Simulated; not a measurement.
Before relaxation, H put at a top Ru site (ZrRu, Pm-3m (No. 221), (1 0 0) face):

```xyz
7
Lattice="3.2701 0.0000 0.0000 0.0000 3.2701 0.0000 0.0000 0.0000 27.1754" Properties=species:S:1:pos:R:3 pbc="T T T"
Zr    1.6351    1.6351    8.5000
Ru    0.0000    0.0000   10.1351
Zr    1.6351    1.6351   11.7701
Ru    0.0000    0.0000   13.3237
Zr    1.6351    1.6351   15.0624
Ru    0.0000    0.0000   16.3664
H     0.0000    0.0000   18.1464
```

Level of theory: DFT PBE, scalar-relativistic, plane waves, PAW. Cutoff 420 eV; k points 9×9×1 on the computed 7-atom cell (Γ-centred); Gaussian smearing, width 0.10 eV; no spin polarisation. The cell repeats along c with a dipole correction in the vacuum.

Atoms 1, 2, 3 (counted from 1) are held. The cell is fixed. Force threshold 0.03 eV/Å.

```csv
step,E − E_final (eV),largest force (eV/Å)
1,0.167,1.878
2,0.088,1.405
3,0.026,0.452
4,0.003,0.125
5,0.001,0.079
6,0.000,0.008
```

Q: What is the final structure?

A:
```yaml
crystal:
  lattice:
    - [3.27014, 0.00000, 0.00000]
    - [0.00000, 3.27014, 0.00000]
    - [0.00000, 0.00000, 27.17536]
  atoms:
    - { symbol: Zr, position: [0.50000, 0.50000, 0.31278] }
    - { symbol: Ru, position: [0.00000, 0.00000, 0.37295] }
    - { symbol: Zr, position: [0.50000, 0.50000, 0.43312] }
    - { symbol: Ru, position: [0.00000, 0.00000, 0.48917] }
    - { symbol: Zr, position: [0.50000, 0.50000, 0.55587] }
    - { symbol: Ru, position: [0.00000, 0.00000, 0.60543] }
    - { symbol: H, position: [0.00000, 0.00000, 0.66487] }
```

The end is the local minimum or symmetric point that this start leads to.

Wall time of the runs: PBE cell relaxation (2 atoms), 13 s on one thread of Intel Xeon 6975P-C (Granite Rapids); PBE relaxation (2 runs, 6 to 7 atoms), 2.1 min each on one thread (processor not recorded). The times give a sense of scale, and aren't a controlled comparison. Some hosts were shared with other jobs. The program was a development build.
